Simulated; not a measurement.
## TiPd3 on a mismatched substrate

Computed with DFT PBEsol, scalar-relativistic, plane waves, PAW. (420 eV cutoff, 14×14×14 k-mesh, Gaussian smearing of 0.10 eV, no spin polarisation)

The relaxed crystal:

```
Ti Pd
1.0
     3.86724    0.00000    0.00000
     0.00000    3.86724    0.00000
     0.00000    0.00000    3.86724
Ti Pd
1 3
Direct
  0.00000 0.00000 0.00000
  0.00000 0.50000 0.50000
  0.50000 0.00000 0.50000
  0.50000 0.50000 0.00000
```

The a-b plane is strained alike in both directions, as on a substrate, while c and the atoms relax within the symmetry that the strain leaves. Stress is positive in compression; energies are free energies at the smearing used, per atom. In a metal the modulus and the response of c depend on the k mesh and the smearing, and in simple metals such as Al they can be off by tens of per cent.

```tsv
strain (%)	c (Å)	σ in plane (GPa)	ΔE (meV/atom)
-4.5	4.0434	18.16	66.74
-3.0	3.9859	10.95	27.59
-1.5	3.9278	4.90	6.39
+0.0	3.8672	0.00	0.00
+1.5	3.8049	-3.96	5.52
+3.0	3.7422	-7.23	20.78
+4.5	3.6780	-9.84	43.93
```

Q: Get the biaxial modulus twice, from the stresses and from the energies of the innermost pair.

A: From stress: M = −Δσ/Δε = (4.90 − (-3.96)) / 0.030 = 295 GPa. Two in-plane directions each store σε/2, so the energy density is Mε²: M = (mean ΔE)/(V ε²) = 5.95 meV / (14.459 Å³ × 0.015²) × 0.16022 GPa Å³/meV = 293 GPa. The two agree.

Q: How well does Mε², with M from the stresses, predict the outermost points?

A: 54.0 meV predicted against 66.7 computed at -4.5 %; 54.0 meV predicted against 43.9 computed at +4.5 %. Compression costs more than stretching, the usual sign of bonds that stiffen as they shorten.

Q: How does c respond, and up to what thickness can a film with 1 % or 2 % misfit stay coherent on a thick substrate?

A: c answers with ε_c = −1.06 ε. In an isotropic solid that ratio is 2ν/(1 − ν), so ν = r/(2 + r) = 0.35. A film of thickness h stores Mε²h per area, 29.5 mJ/m² per nm at 1 %. The Matthews–Blakeslee balance for pure edge misfit dislocations, h = b/(8πf(1 + ν)) × (ln(h/b) + 1), with b taken as the in-plane vector a = 3.87 Å, solved by iteration, gives 3.7 nm at f = 1 % and 1.2 nm at 2 %. This is an isotropic estimate in which the moduli cancel; the real Burgers vector, glide system, anisotropy and slow kinetics can shift it by a factor of a few, mostly upward.

Wall times with 4 atoms in the input, where recorded: PBEsol single point, 9.6 s; PBEsol cell relaxation (6 runs), 2 to 2.7 min each. They ran on one thread of Arm Neoverse V2. Launch command: `dft run input.yaml --threads 1 --pin off --max-ram 2560MiB --backend cpu --events-out ev --progress --plain --runs-dir out`. This isn't a like-for-like benchmark. The hosts were shared, and the program was a development build.
